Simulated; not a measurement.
# TaRu: pressure against volume

How stiff is TaRu, and at what volume does the pressure vanish? The cell is scaled evenly, atoms carried along, and solved with LAPW, PAW and all-electron datasets made for the crystal.

Method: DFT r²SCAN, scalar-relativistic.

## Step 1: The structure to begin with

Symmetry: P4/mmm, No. 123, tetragonal system. The conventional cell has a = 3.041 Å, b = 3.041 Å, c = 3.410 Å, α = 90.00°, β = 90.00°, γ = 90.00°. Ta (site symmetry 4/mmm) has 8 Ru at 2.74 Å and 4 Ta at 3.04 Å as nearest neighbours. Ru (site symmetry 4/mmm) has 8 Ta at 2.74 Å and 4 Ru at 3.04 Å as nearest neighbours.

Structure file:

```
CELL_PARAMETERS angstrom
3.04096 0.00000 0.00000
0.00000 3.04096 0.00000
0.00000 0.00000 3.40983
ATOMIC_POSITIONS crystal
Ta 0.50000 0.50000 0.50000
Ru 0.00000 0.00000 0.00000
```

The cell is one relaxed in the Materials Project, used as it stands.

Atoms are numbered in the order of the input: Ta1, Ru2.

## Step 2: Volume × 0.9405, LAPW

Contents of input.yaml:

```yaml
crystal:
  lattice:
    - [2.9794126016, 0.0, 0.0]
    - [0.0, 2.9794126016, 0.0]
    - [0.0, 0.0, 3.3408190251]
  atoms:
    - { symbol: Ta, position: [0.5, 0.5, 0.5] }
    - { symbol: Ru, position: [0.0, 0.0, 0.0] }
kpoints:
  mp_grid: { grid: [11, 11, 10] }
scf:
  occupations: { method: fermi_dirac, width: 0.05 }
hamiltonian:
  xc: r2scan
  pseudopotentials: { kind: all_electron, lapw: { basis_error: 0.00025 } }
output:
  forces: true
  stress: true
  eigenvalues: true
```

Launch:

```console
> dft run input.yaml --threads 1 --pin off --max-ram 2048MiB --backend cpu --events-out ev --progress --plain --runs-dir out
```

The program printed (excerpt; [...] marks lines left out):

```text
LAPW: plane waves up to 9.343 Å⁻¹, error target 2.5e-4 eV per atom; small_component_spin mean_spin; Ru in spheres of 1.306 Å, 32 of its electrons in bands, Dirac shells []; Ta in spheres of 1.383 Å, 43 of its electrons in bands, Dirac shells []
[...]
Pseudopotentials: kind: all_electron
Pseudopotential: Ta, LAPW, valence charge 43, Koelling and Harmon's equation, gaussian nucleus
Pseudopotential: Ru, LAPW, valence charge 32, Koelling and Harmon's equation, gaussian nucleus
Functional definition: r2SCAN
[...]
Crystal: 2 atoms, lattice volume = 29.656 Å³
Basis set: ecut = 332.5486923631269 eV, 397 PW (Γ), exchange–correlation at level 3
Bands: 45, of which v1, the nominal top of the filled ones, is band 38 counted from 1 (37 counted from 0)
Symmetry: 16 space group operations
Space group: P4/mmm (ITA 123), of the structure as read, at distance tolerance 3.1e-5 Å
k-points: 126 of 1210
[...]
SCF iter   1: F=—  HF=-547929.768440 eV  |F-HF|=—  |Δ(HF+E_count)|=         —  Δρ=5.61e-2  dr2=9.68e-1  dr2_τ=2.20e0  ethr=1.29e-3  ⟨swp⟩=2.1  Hψ=34039  notcnv=0
[...]
the basis was enlarged: its passes take 9.1 MiB over the memory plan, 1 of 1 planned eigensolver slots
[...]
SCF iter  13: F=-547929.167465 eV  HF=-547929.167465 eV  |F-HF|=4.66e-10  |Δ(HF+E_count)|=   1.28e-9  Δρ=1.80e-6  dr2=1.06e-9  dr2_τ=1.95e-8  ethr=2.77e-11  ⟨swp⟩=3.0  Hψ=16914  notcnv=0
[...]
SCF converged after 13 iterations
Free energy (F): -547929.167465 eV
[...]
E sigma→0 (E₀):  -547929.158440 eV
Entropy (-TS):   -0.018051 eV (-9.025 meV/atom)
Fermi energy:    27.730931 eV
[...]
--- Forces (eV/Å), atoms counted from 1 ---
  atom   1  Ta    -0.00000000     0.00000000     0.00000000
  atom   2  Ru     0.00000000     0.00000000     0.00000000
[...]
--- Stress (GPa, compression-positive) ---
       18.740430       0.000000       0.000000
        0.000000      18.740430       0.000000
        0.000000       0.000000      17.146016
  P = ⅓ Tr σ = 18.2090 GPa (182.090 kbar)
--- Band table (eV; the first three rows and the last of 126) ---
[...]
```

Wall time 59 s (1 thread, shared host).

In short: pressure 18.21 GPa; no gap.

## Step 3: Volume × 0.9405, PAW

input.yaml, as its differences from that of step 2:

```diff
@@ -14,3 +14,3 @@
   xc: r2scan
-  pseudopotentials: { kind: all_electron, lapw: { basis_error: 0.00025 } }
+  pseudopotentials: { kind: paw }
 output:
@@ -19 +19,2 @@
   eigenvalues: true
+  efg: { contact_densities: true }
```

Launch:

```console
> dft run input.yaml --threads 1 --pin off --max-ram 2048MiB --backend cpu --events-out ev --progress --plain --runs-dir out
```

The program printed (excerpt; [...] marks lines left out):

```text
Ru, Ta: output.efg is read without spin–orbit coupling, which moves field gradients at and beside such atoms by some per cent and up to a factor of two; PAW files take it under magnetization.noncollinear and magnetization.spin_orbit
[...]
Pseudopotentials: kind: paw
Pseudopotential: Ta, paw, valence charge 13, recommended cutoff 500 eV (meta_gga)
Pseudopotential: Ru, paw, valence charge 16, recommended cutoff 500 eV (meta_gga)
Functional definition: r2SCAN
[...]
Crystal: 2 atoms, lattice volume = 29.656 Å³
Basis set: ecut = 500 eV, 749 PW (Γ), exchange–correlation on 96×96×100 points (64 copies of the dense FFT grid, shifted against one another)
Bands: 19, of which v1, the nominal top of the filled ones, is band 15 counted from 1 (14 counted from 0)
Symmetry: 16 space group operations
Space group: P4/mmm (ITA 123), of the structure as read, at distance tolerance 3.1e-5 Å
[...]
  atom   1  Ta     0.00000000    -0.00000000     0.00000000
  atom   2  Ru     0.00000000     0.00000000     0.00000000
[...]
--- Stress (GPa, compression-positive) ---
       18.708998       0.000000       0.000000
        0.000000      18.708998       0.000000
        0.000000       0.000000      17.039521
  P = ⅓ Tr σ = 18.1525 GPa (181.525 kbar)
--- PAW observables at the nuclei: V_zz in 10²¹ V/m², potentials from the cell's mean, atoms counted from 1 ---
  atom   1  Ta V_zz =    +1.580635   η = 0.0000   by run symmetry: allowed
            electrostatic potential = -14503.603451 V   contact ρ = 8150814.924454 e/Å³
  atom   2  Ru V_zz =    +3.963705   η = 0.0000   by run symmetry: allowed
            electrostatic potential = -6807.195272 V   contact ρ = 719004.811979 e/Å³
--- Band table (eV; the first three rows and the last of 126) ---
  k-point 0: bands = ["-52.2509", "-47.2033", "-21.5078", "-21.4159", "-21.4159", "-12.9944", "-12.8107", "-12.8107", "13.5590", "16.3067", "16.5973", "20.2646", "20.2646", "21.3085", "23.4521", "25.1147", "27.9007", "27.9757", "27.9757"]
[...]
```

Wall time 8.7 s (1 thread, shared host).

Result: pressure 18.15 GPa; no gap; Vzz Ta1 1.58 (η = 0.00), Ru2 3.96 (η = 0.00) (10²¹ V/m²).

## Step 4: Volume × 0.9405, crystal datasets

input.yaml, as its differences from that of step 3:

```diff
@@ -14,3 +14,3 @@
   xc: r2scan
-  pseudopotentials: { kind: paw }
+  pseudopotentials: { kind: all_electron, datasets: crystal }
 output:
```

Launch:

```console
> dft run input.yaml --threads 1 --pin off --max-ram 2048MiB --backend cpu --events-out ev --progress --plain --runs-dir out
```

The program printed (excerpt; [...] marks lines left out):

```text
[...]
band count auto-derived: 28 (N_el = 43.0; filled up to band 22; 26 by the electrons, moments and atoms)
Ru, Ta: output.efg is read without spin–orbit coupling, which moves field gradients at and beside such atoms by some per cent and up to a factor of two; PAW files take it under magnetization.noncollinear and magnetization.spin_orbit
[...]
Pseudopotentials: kind: all_electron
Pseudopotential: Ta, paw, valence charge 27, recommended cutoff 420 eV (normal), Koelling and Harmon's equation, gaussian nucleus
Pseudopotential: Ru, paw, valence charge 16, recommended cutoff 420 eV (normal), Koelling and Harmon's equation, gaussian nucleus
Functional definition: r2SCAN
[...]
Crystal: 2 atoms, lattice volume = 29.656 Å³
Basis set: ecut = 420 eV, 559 PW (Γ), exchange–correlation on 81×81×90 points (27 copies of the dense FFT grid, shifted against one another)
[...]
Fermi energy:    27.730828 eV
[...]
  The terms above E_closure are by the made datasets' own strengths, without shells solved beside the bands.
--- Forces (eV/Å), atoms counted from 1 ---
  atom   1  Ta    -0.00000000    -0.00000000     0.00000000
  atom   2  Ru    -0.00000000     0.00000000     0.00000000
[...]
--- Stress (GPa, compression-positive) ---
       18.732338       0.000000       0.000000
        0.000000      18.732338       0.000000
        0.000000       0.000000      17.145680
  P = ⅓ Tr σ = 18.2035 GPa (182.035 kbar)
--- PAW observables at the nuclei: V_zz in 10²¹ V/m², potentials from the cell's mean, atoms counted from 1 ---
  atom   1  Ta V_zz =    +1.451728   η = 0.0000   by run symmetry: allowed
            electrostatic potential = -14503.473701 V   contact ρ = 8134442.443090 e/Å³
  atom   2  Ru V_zz =    +4.281429   η = 0.0000   by run symmetry: allowed
            electrostatic potential = -6807.945444 V   contact ρ = 718384.976309 e/Å³
--- Band table (eV; the first three rows and the last of 126) ---
[... band rows left out ...]
[...]
```

Run time: 45 s. Hardware: 1 thread, shared host.

Read from it: pressure 18.20 GPa; no gap; Vzz Ta1 1.45 (η = 0.00), Ru2 4.28 (η = 0.00) (10²¹ V/m²).

## Step 5: Volume × 0.97, LAPW

Contents of input.yaml:

```yaml
crystal:
  lattice:
    - [3.0102435078, 0.0, 0.0]
    - [0.0, 3.0102435078, 0.0]
    - [0.0, 0.0, 3.3753897583]
  atoms:
    - { symbol: Ta, position: [0.5, 0.5, 0.5] }
    - { symbol: Ru, position: [0.0, 0.0, 0.0] }
kpoints:
  mp_grid: { grid: [11, 11, 10] }
scf:
  occupations: { method: fermi_dirac, width: 0.05 }
hamiltonian:
  xc: r2scan
  pseudopotentials: { kind: all_electron, lapw: { basis_error: 0.00025 } }
output:
  forces: true
  stress: true
  eigenvalues: true
```

Launch:

```console
> dft run input.yaml --threads 1 --pin off --max-ram 2048MiB --backend cpu --events-out ev --progress --plain --runs-dir out
```

The program printed (excerpt; [...] marks lines left out):

```text
LAPW: plane waves up to 9.231 Å⁻¹, error target 2.5e-4 eV per atom; small_component_spin mean_spin; Ru in spheres of 1.321 Å, 32 of its electrons in bands, Dirac shells []; Ta in spheres of 1.396 Å, 43 of its electrons in bands, Dirac shells []
[...]
Pseudopotentials: kind: all_electron
Pseudopotential: Ta, LAPW, valence charge 43, Koelling and Harmon's equation, gaussian nucleus
Pseudopotential: Ru, LAPW, valence charge 32, Koelling and Harmon's equation, gaussian nucleus
Functional definition: r2SCAN
[...]
Crystal: 2 atoms, lattice volume = 30.586 Å³
Basis set: ecut = 324.6598386885297 eV, 397 PW (Γ), exchange–correlation at level 3
Bands: 45, of which v1, the nominal top of the filled ones, is band 38 counted from 1 (37 counted from 0)
Symmetry: 16 space group operations
Space group: P4/mmm (ITA 123), of the structure as read, at distance tolerance 3.1e-5 Å
k-points: 126 of 1210
[...]
the basis was enlarged: its passes take 9.4 MiB over the memory plan, 1 of 1 planned eigensolver slots
[...]
SCF iter  13: F=-547929.243804 eV  HF=-547929.243804 eV  |F-HF|=2.33e-10  |Δ(HF+E_count)|=  6.98e-10  Δρ=1.86e-6  dr2=1.19e-9  dr2_τ=1.30e-8  ethr=3.25e-11  ⟨swp⟩=2.9  Hψ=16888  notcnv=0
[...]
SCF converged after 13 iterations
Free energy (F): -547929.243804 eV
[...]
E sigma→0 (E₀):  -547929.234878 eV
Entropy (-TS):   -0.017851 eV (-8.926 meV/atom)
Fermi energy:    26.782216 eV
[...]
--- Forces (eV/Å), atoms counted from 1 ---
  atom   1  Ta    -0.00000000    -0.00000000     0.00000000
  atom   2  Ru    -0.00000000    -0.00000000     0.00000000
[...]
--- Stress (GPa, compression-positive) ---
        8.679368       0.000000       0.000000
        0.000000       8.679368       0.000000
        0.000000       0.000000       7.629533
  P = ⅓ Tr σ = 8.3294 GPa (83.294 kbar)
--- Band table (eV; the first three rows and the last of 126) ---
[...]
```

Wall time 65 s (1 thread, shared host).

Result: pressure 8.33 GPa; no gap.

## Step 6: Volume × 0.97, PAW

input.yaml, as its differences from that of step 5:

```diff
@@ -14,3 +14,3 @@
   xc: r2scan
-  pseudopotentials: { kind: all_electron, lapw: { basis_error: 0.00025 } }
+  pseudopotentials: { kind: paw }
 output:
@@ -19 +19,2 @@
   eigenvalues: true
+  efg: { contact_densities: true }
```

Launch:

```console
> dft run input.yaml --threads 1 --pin off --max-ram 2048MiB --backend cpu --events-out ev --progress --plain --runs-dir out
```

The program printed (excerpt; [...] marks lines left out):

```text
Ru, Ta: output.efg is read without spin–orbit coupling, which moves field gradients at and beside such atoms by some per cent and up to a factor of two; PAW files take it under magnetization.noncollinear and magnetization.spin_orbit
[...]
Pseudopotentials: kind: paw
Pseudopotential: Ta, paw, valence charge 13, recommended cutoff 500 eV (meta_gga)
Pseudopotential: Ru, paw, valence charge 16, recommended cutoff 500 eV (meta_gga)
Functional definition: r2SCAN
[...]
Crystal: 2 atoms, lattice volume = 30.586 Å³
Basis set: ecut = 500 eV, 805 PW (Γ), exchange–correlation on 96×96×100 points (64 copies of the dense FFT grid, shifted against one another)
Bands: 19, of which v1, the nominal top of the filled ones, is band 15 counted from 1 (14 counted from 0)
Symmetry: 16 space group operations
Space group: P4/mmm (ITA 123), of the structure as read, at distance tolerance 3.1e-5 Å
[...]
  atom   1  Ta     0.00000000     0.00000000     0.00000000
  atom   2  Ru     0.00000000     0.00000000     0.00000000
[...]
--- Stress (GPa, compression-positive) ---
        8.596209       0.000000       0.000000
        0.000000       8.596209       0.000000
        0.000000       0.000000       7.485752
  P = ⅓ Tr σ = 8.2261 GPa (82.261 kbar)
--- PAW observables at the nuclei: V_zz in 10²¹ V/m², potentials from the cell's mean, atoms counted from 1 ---
  atom   1  Ta V_zz =    +2.162351   η = 0.0000   by run symmetry: allowed
            electrostatic potential = -14502.474816 V   contact ρ = 8150806.964960 e/Å³
  atom   2  Ru V_zz =    +3.104234   η = 0.0000   by run symmetry: allowed
            electrostatic potential = -6806.217028 V   contact ρ = 719002.247233 e/Å³
--- Band table (eV; the first three rows and the last of 126) ---
  k-point 0: bands = ["-53.0080", "-48.0860", "-22.2441", "-22.1738", "-22.1738", "-13.8634", "-13.6922", "-13.6922", "12.9085", "15.7841", "16.0603", "19.5678", "19.5678", "20.5607", "22.6508", "24.2402", "26.9065", "26.9704", "26.9704"]
[...]
```

Wall time 8.2 s (1 thread, shared host).

Result: pressure 8.23 GPa; no gap; Vzz Ta1 2.16 (η = 0.00), Ru2 3.10 (η = 0.00) (10²¹ V/m²).

## Step 7: Volume × 1.03, LAPW

Contents of input.yaml:

```yaml
crystal:
  lattice:
    - [3.0710728968, 0.0, 0.0]
    - [0.0, 3.0710728968, 0.0]
    - [0.0, 0.0, 3.4435978272]
  atoms:
    - { symbol: Ta, position: [0.5, 0.5, 0.5] }
    - { symbol: Ru, position: [0.0, 0.0, 0.0] }
kpoints:
  mp_grid: { grid: [11, 11, 10] }
scf:
  occupations: { method: fermi_dirac, width: 0.05 }
hamiltonian:
  xc: r2scan
  pseudopotentials: { kind: all_electron, lapw: { basis_error: 0.00025 } }
output:
  forces: true
  stress: true
  eigenvalues: true
```

Launch:

```console
> dft run input.yaml --threads 1 --pin off --max-ram 2048MiB --backend cpu --events-out ev --progress --plain --runs-dir out
```

The program printed (excerpt; [...] marks lines left out):

```text
LAPW: plane waves up to 9.017 Å⁻¹, error target 2.5e-4 eV per atom; small_component_spin mean_spin; Ru in spheres of 1.350 Å, 32 of its electrons in bands, Dirac shells []; Ta in spheres of 1.421 Å, 43 of its electrons in bands, Dirac shells []
[...]
Pseudopotentials: kind: all_electron
Pseudopotential: Ta, LAPW, valence charge 43, Koelling and Harmon's equation, gaussian nucleus
Pseudopotential: Ru, LAPW, valence charge 32, Koelling and Harmon's equation, gaussian nucleus
Functional definition: r2SCAN
[...]
Crystal: 2 atoms, lattice volume = 32.478 Å³
Basis set: ecut = 309.7990956952692 eV, 397 PW (Γ), exchange–correlation at level 3
Bands: 45, of which v1, the nominal top of the filled ones, is band 38 counted from 1 (37 counted from 0)
Symmetry: 16 space group operations
Space group: P4/mmm (ITA 123), of the structure as read, at distance tolerance 3.2e-5 Å
k-points: 126 of 1210
[...]
the basis was enlarged: its passes take 9.9 MiB over the memory plan, 1 of 1 planned eigensolver slots
[...]
SCF iter  13: F=-547929.242344 eV  HF=-547929.242344 eV  |F-HF|=0.00e0  |Δ(HF+E_count)|=   1.63e-9  Δρ=1.66e-6  dr2=9.19e-10  dr2_τ=7.16e-9  ethr=3.84e-11  ⟨swp⟩=2.1  Hψ=16772  notcnv=0
[...]
SCF converged after 13 iterations
Free energy (F): -547929.242344 eV
[...]
E sigma→0 (E₀):  -547929.233692 eV
Entropy (-TS):   -0.017303 eV (-8.651 meV/atom)
Fermi energy:    25.018581 eV
[...]
--- Forces (eV/Å), atoms counted from 1 ---
  atom   1  Ta    -0.00000000    -0.00000000     0.00000000
  atom   2  Ru     0.00000000     0.00000000     0.00000000
[...]
--- Stress (GPa, compression-positive) ---
       -7.751408       0.000000       0.000000
        0.000000      -7.751408       0.000000
        0.000000       0.000000      -7.765459
  P = ⅓ Tr σ = -7.7561 GPa (-77.561 kbar)
--- Band table (eV; the first three rows and the last of 126) ---
[...]
```

Wall time 63 s (1 thread, shared host).

This run gives: pressure -7.76 GPa; no gap.

## Step 8: Volume × 1.03, PAW

input.yaml, as its differences from that of step 7:

```diff
@@ -14,3 +14,3 @@
   xc: r2scan
-  pseudopotentials: { kind: all_electron, lapw: { basis_error: 0.00025 } }
+  pseudopotentials: { kind: paw }
 output:
@@ -19 +19,2 @@
   eigenvalues: true
+  efg: { contact_densities: true }
```

Launch:

```console
> dft run input.yaml --threads 1 --pin off --max-ram 2048MiB --backend cpu --events-out ev --progress --plain --runs-dir out
```

The program printed (excerpt; [...] marks lines left out):

```text
Ru, Ta: output.efg is read without spin–orbit coupling, which moves field gradients at and beside such atoms by some per cent and up to a factor of two; PAW files take it under magnetization.noncollinear and magnetization.spin_orbit
[...]
Pseudopotentials: kind: paw
Pseudopotential: Ta, paw, valence charge 13, recommended cutoff 500 eV (meta_gga)
Pseudopotential: Ru, paw, valence charge 16, recommended cutoff 500 eV (meta_gga)
Functional definition: r2SCAN
[...]
Crystal: 2 atoms, lattice volume = 32.478 Å³
Basis set: ecut = 500 eV, 821 PW (Γ), exchange–correlation on 96×96×108 points (64 copies of the dense FFT grid, shifted against one another)
Bands: 19, of which v1, the nominal top of the filled ones, is band 15 counted from 1 (14 counted from 0)
Symmetry: 16 space group operations
Space group: P4/mmm (ITA 123), of the structure as read, at distance tolerance 3.2e-5 Å
[...]
  atom   1  Ta     0.00000000     0.00000000     0.00000000
  atom   2  Ru    -0.00000000     0.00000000     0.00000000
[...]
--- Stress (GPa, compression-positive) ---
       -7.898965       0.000000       0.000000
        0.000000      -7.898965       0.000000
        0.000000       0.000000      -7.954679
  P = ⅓ Tr σ = -7.9175 GPa (-79.175 kbar)
--- PAW observables at the nuclei: V_zz in 10²¹ V/m², potentials from the cell's mean, atoms counted from 1 ---
  atom   1  Ta V_zz =    +2.497915   η = 0.0000   by run symmetry: allowed
            electrostatic potential = -14500.374106 V   contact ρ = 8150792.330007 e/Å³
  atom   2  Ru V_zz =    +1.687362   η = 0.0000   by run symmetry: allowed
            electrostatic potential = -6804.402445 V   contact ρ = 718997.306910 e/Å³
--- Band table (eV; the first three rows and the last of 126) ---
  k-point 0: bands = ["-54.4191", "-49.7415", "-23.6199", "-23.5863", "-23.5863", "-15.4910", "-15.3441", "-15.3441", "11.7163", "14.8026", "15.0519", "18.2659", "18.2659", "19.1657", "21.1502", "22.6069", "25.0500", "25.0967", "25.0967"]
[...]
```

Wall time 9.5 s (1 thread, shared host).

Result: pressure -7.92 GPa; no gap; Vzz Ta1 2.50 (η = 0.00), Ru2 1.69 (η = 0.00) (10²¹ V/m²).

## Step 9: Volume × 1.06, LAPW

Contents of input.yaml:

```yaml
crystal:
  lattice:
    - [3.1006042555, 0.0, 0.0]
    - [0.0, 3.1006042555, 0.0]
    - [0.0, 0.0, 3.4767113762]
  atoms:
    - { symbol: Ta, position: [0.5, 0.5, 0.5] }
    - { symbol: Ru, position: [0.0, 0.0, 0.0] }
kpoints:
  mp_grid: { grid: [11, 11, 10] }
scf:
  occupations: { method: fermi_dirac, width: 0.05 }
hamiltonian:
  xc: r2scan
  pseudopotentials: { kind: all_electron, lapw: { basis_error: 0.00025 } }
output:
  forces: true
  stress: true
  eigenvalues: true
```

Launch:

```console
> dft run input.yaml --threads 1 --pin off --max-ram 2048MiB --backend cpu --events-out ev --progress --plain --runs-dir out
```

The program printed (excerpt; [...] marks lines left out):

```text
LAPW: plane waves up to 8.917 Å⁻¹, error target 2.5e-4 eV per atom; small_component_spin mean_spin; Ru in spheres of 1.364 Å, 32 of its electrons in bands, Dirac shells []; Ta in spheres of 1.434 Å, 43 of its electrons in bands, Dirac shells []
[...]
Pseudopotentials: kind: all_electron
Pseudopotential: Ta, LAPW, valence charge 43, Koelling and Harmon's equation, gaussian nucleus
Pseudopotential: Ru, LAPW, valence charge 32, Koelling and Harmon's equation, gaussian nucleus
Functional definition: r2SCAN
[...]
Crystal: 2 atoms, lattice volume = 33.424 Å³
Basis set: ecut = 302.9108313899631 eV, 397 PW (Γ), exchange–correlation at level 3
Bands: 45, of which v1, the nominal top of the filled ones, is band 38 counted from 1 (37 counted from 0)
Symmetry: 16 space group operations
Space group: P4/mmm (ITA 123), of the structure as read, at distance tolerance 3.2e-5 Å
k-points: 126 of 1210
[...]
the basis was enlarged: its passes take 10.1 MiB over the memory plan, 1 of 1 planned eigensolver slots
[...]
SCF iter  13: F=-547929.177312 eV  HF=-547929.177312 eV  |F-HF|=1.13e-8  |Δ(HF+E_count)|=   2.79e-9  Δρ=3.30e-6  dr2=4.73e-9  dr2_τ=1.74e-8  ethr=7.54e-11  ⟨swp⟩=2.0  Hψ=16765  notcnv=0
[...]
SCF converged after 13 iterations
Free energy (F): -547929.177312 eV
[...]
E sigma→0 (E₀):  -547929.168700 eV
Entropy (-TS):   -0.017225 eV (-8.612 meV/atom)
Fermi energy:    24.208717 eV
[...]
--- Forces (eV/Å), atoms counted from 1 ---
  atom   1  Ta    -0.00000000     0.00000000     0.00000000
  atom   2  Ru     0.00000000     0.00000000     0.00000000
[...]
--- Stress (GPa, compression-positive) ---
      -14.222941      -0.000000       0.000000
       -0.000000     -14.222941      -0.000000
        0.000000      -0.000000     -13.870770
  P = ⅓ Tr σ = -14.1056 GPa (-141.056 kbar)
--- Band table (eV; the first three rows and the last of 126) ---
[...]
```

It took 62 s on 1 thread, shared host.

In short: pressure -14.11 GPa; no gap.

(Continued in part 2 of 2.)
